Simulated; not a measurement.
# LaSb under changes of volume

One of the cells (34.170 Å³/atom); the others are scaled copies at fixed shape and fractional positions:

```xyz
2
Lattice="0.0000 3.2450 3.2450 3.2450 0.0000 3.2450 3.2450 3.2450 0.0000" Properties=species:S:1:pos:R:3 pbc="T T T"
La    0.0000    0.0000    0.0000
Sb    3.2450    3.2450    3.2450
```

```yaml
Program: an electronic-structure code
Functional: PBE
Potentials_or_basis: built-in PAW
Cutoff: "420 eV (not typed: the program's choice for these potentials)"
k_mesh: 7 × 7 × 7
Occupations: fermi-dirac, width 0.05 eV
Spin: no spin polarisation
```

| volume (Å³/atom) | energy over the lowest point (meV/atom) | pressure (GPa) |
| --- | --- | --- |
| 32.120 | 48.29 | 5.6 |
| 32.803 | 27.60 | 4.1 |
| 33.487 | ? | ? |
| 34.170 | 4.03 | 1.5 |
| 34.853 | 0.00 | 0.4 |
| 35.537 | 0.44 | -0.6 |
| 36.220 | 4.94 | -1.5 |

Problem. What does the run at 33.487 Å³/atom give?

Solution. Energy over the lowest point 13.04 meV/atom; pressure 2.7 GPa.

Worked out: A Birch-Murnaghan fit of order 3 (a polynomial in V^(-2/3)) to the other rows has its minimum at 35.12 Å³/atom with B0 = V·E''(V) = 52 GPa and B' = 4.3. It gives 13.04 meV/atom at 33.487 Å³/atom, against the run's 13.04, and -dE/dV = 2.7 GPa, against 2.7.

Energies are extrapolated to zero smearing.

Run times: 7 timed runs behind this (PBE single point; inputs of 2 atoms) took 0.56 to 0.73 s of wall time each (median 0.65 s), on 2 threads of Intel Xeon 6975P-C (Granite Rapids). Launch command: `dft run input.yaml --threads 2 --pin off --max-ram 5632MiB --backend cpu --events-out ev --progress --plain --runs-dir out`. The hosts were shared, so the times are rough. The program was a development build.
